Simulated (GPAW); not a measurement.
## ZrS: equation of state with PBE

ZrS:

```xyz
2
Lattice="0.0000 2.6250 2.6250 2.6250 0.0000 2.6250 2.6250 2.6250 0.0000" Properties=species:S:1:pos:R:3 pbc="T T T"
Zr    0.0000    0.0000    0.0000
S     2.6250    2.6250    2.6250
```

```json
{
 "Program": "GPAW 26.7.0",
 "Task": "equation of state",
 "Functional": "PBE",
 "Potentials or basis": "PAW data sets generated in the run's folder for this functional",
 "Cutoff": "600 eV",
 "Basis": "pw",
 "k mesh": "7 × 7 × 7",
 "Occupations": "fermi-dirac, width 0.05 eV",
 "Spin": "no spin polarisation"
}
```

- Equilibrium volume: 17.80 Å³/atom
- Bulk modulus: 135 GPa
- Pressure derivative of the bulk modulus: 4.5

Energy against volume, from the lowest point:
```csv
volume (Å³/atom),energy (meV/atom)
17.003,16.20
17.364,4.56
17.726,0.00
18.088,1.77
18.450,9.16
18.811,21.67
19.173,38.69
```

It took 64 s on 1 thread of Arm Neoverse V2 (shared host), peak memory 0.18 GiB.
